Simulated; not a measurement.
# Trial inputs on H₂S

The reference input for the program (plane-wave DFT with PAW):

```yaml
crystal:
  lattice:
    - [0.0, 2.295309, 2.295309]
    - [2.295309, 0.0, 2.295309]
    - [2.295309, 2.295309, 0.0]
  atoms:
    - { symbol: H, position: [0.75, 0.75, 0.75] }
    - { symbol: H, position: [0.25, 0.25, 0.25] }
    - { symbol: S, position: [0.0, 0.0, 0.0] }
basis:
  ecutwfc: 420
kpoints:
  mp_grid: { grid: [6, 6, 6] }
hamiltonian:
  xc: pbe
scf:
  occupations: { method: gaussian, width: 0.1 }
output:
  forces: true
  stress: true
  eigenvalues: true
```

Command:

```bash
dft run input.yaml --threads 1 --pin off --max-ram 1331MiB --backend cpu --events-out ev --progress --plain --runs-dir out
```

The run converges in 6 SCF iterations on 16 irreducible k-points: pressure 1.44 GPa, no gap.

The inputs are trials, many of them unsound on purpose. Their numbers show the effect of the settings and aren't properties of the material. Each trial's input is given as a difference from the reference's; energies are extrapolated to zero smearing where there is one, and pressure is positive in compression.

Trial 1:

```diff
 hamiltonian:
-  xc: pbe
+  xc: pw92
+  dispersion: none
 scf:
+  max_iter: 30
+  convergence: { dr2_threshold: "1e-7 eV" }
 output:
-  forces: true
+  forces: false
+  dos: { projected: true }
```

The run converges in 6 SCF iterations on 16 irreducible k-points: pressure -2.62 GPa, no gap. It warns that the SCF threshold is loose for the stress.

Trial 2:

```diff
 crystal:
+  symmetry: { detect: false }
 basis:
-  ecutwfc: 420
+  ecutwfc: "9 Ha"
 kpoints:
-  mp_grid: { grid: [6, 6, 6] }
+  mp_grid: { grid: [2, 2, 2] }
 scf:
+  n_extra_bands: 30
+relax:
+  adjacent_minimum: "off"
+  f_tol: 0.01
+  max_steps: 5
```

It warns that the cutoff lies under the recommended one, 420 eV for these potentials; that the SCF threshold is loose for the stress. The run stops unconverged after 32 SCF iterations:

```text
Error: geometry relaxation did not converge after 5 steps: max|allowed force component| = 2.76e0 eV/Å (threshold 1.0e-2). Raise `relax.max_steps` over both its present limit and 5, loosen `relax.f_tol`, or start from a geometry closer to equilibrium. Where this run's directory can be resumed (`checkpoint.write`), a resume goes on for up to `relax.max_steps` more
```

Next try, with these keys changed back:

```diff
 scf:
-  n_extra_bands: 30
```

The message stays the same; the change is kept.

Next try, with these keys changed back:

```diff
 basis:
-  ecutwfc: "9 Ha"
+  ecutwfc: 420
```

It warns that the SCF threshold is loose for the stress. The run stops unconverged after 32 SCF iterations:

```text
Error: geometry relaxation did not converge after 5 steps: max|allowed force component| = 2.97e0 eV/Å (threshold 1.0e-2). Raise `relax.max_steps` over both its present limit and 5, loosen `relax.f_tol`, or start from a geometry closer to equilibrium. Where this run's directory can be resumed (`checkpoint.write`), a resume goes on for up to `relax.max_steps` more
```

Next try, with these keys changed back:

```diff
-relax:
-  adjacent_minimum: "off"
-  f_tol: 0.01
-  max_steps: 5
```

The run converges in 9 SCF iterations on 8 irreducible k-points: energy 973 meV per atom above the reference, pressure 11.45 GPa, no gap.

Trial 3:

```diff
 hamiltonian:
+  dispersion: d3bj
```

The run converges in 6 SCF iterations on 16 irreducible k-points: pressure 0.99 GPa, no gap.

Trial 4:

```diff
 scf:
-  occupations: { method: gaussian, width: 0.1 }
+  occupations: { method: fermi_dirac, width: "0.005 Ry" }
```

The run converges in 6 SCF iterations on 16 irreducible k-points: energy 0.47 meV per atom below the reference, pressure 1.38 GPa, no gap.

Trial 5 (atoms thrown far):

```diff
 crystal:
   atoms:
-    - { symbol: H, position: [0.75, 0.75, 0.75] }
-    - { symbol: H, position: [0.25, 0.25, 0.25] }
-    - { symbol: S, position: [0.0, 0.0, 0.0] }
+    - { symbol: H, position: [0.7757293099, 0.6289059959, 0.6992545896] }
+    - { symbol: H, position: [0.4302701808, 0.3756254103, -0.0328938628] }
+    - { symbol: S, position: [-0.2100493166, -0.0161472675, 0.3070770346] }
 scf:
+  max_iter: 90
```

The run converges in 6 SCF iterations on 112 irreducible k-points: energy 7.54 meV per atom below the reference, pressure 26.86 GPa, largest force 7.071 eV/Å, no gap.

Trial 6:

```diff
-basis:
-  ecutwfc: 420
+basis: {}
 hamiltonian:
-  xc: pbe
+  xc: pbesol
+  hubbard: { sites: [{ species: S, l: p, u_eff: 5.0 }] }
 output:
+  populations: true
```

The run converges in 6 SCF iterations on 16 irreducible k-points: pressure -1.36 GPa, no gap. It warns that the count of filled bands differs between k-points. Under a U the state reached may not be the lowest.

Trial 7 (atoms moved):

```diff
 crystal:
   atoms:
-    - { symbol: H, position: [0.75, 0.75, 0.75] }
-    - { symbol: H, position: [0.25, 0.25, 0.25] }
-    - { symbol: S, position: [0.0, 0.0, 0.0] }
+    - { symbol: H, position: [0.8153398378, 0.6860235116, 0.7887629689] }
+    - { symbol: H, position: [0.2004385141, 0.2515784987, 0.2639269785] }
+    - { symbol: S, position: [0.1081703606, -0.1157895101, 4.47726e-05] }
-basis:
-  ecutwfc: 420
+basis: {}
```

The run converges in 6 SCF iterations on 112 irreducible k-points: energy 142 meV per atom below the reference, pressure 3.04 GPa, largest force 2.620 eV/Å, no gap.

Trial 8:

```diff
 basis:
-  ecutwfc: 420
+  ecutwfc: "19 Ha"
 scf:
+  mixing: { algorithm: broyden, ndim: 1, beta: 1.0, preconditioner: none }
+  initial_density: { chi_scale: 0, normalization: atom }
+  max_iter: 53
```

The run converges in 6 SCF iterations on 16 irreducible k-points: energy 1.07 meV per atom below the reference, pressure 1.42 GPa, no gap.

Timing: 12 timed runs behind this (inputs of 3 atoms; 3 unconverged or failed) lasted 1.2 to 6.5 s of wall time each (median 2.6 s), on one thread (processor not recorded). Of these: PBE+D3(BJ) single point, 1.2 s; PBE single point (6 runs), 1.3 to 5 s each; PBEsol+U single point, 3.2 s. The times give a sense of scale, and aren't a controlled comparison. The program was a development build.
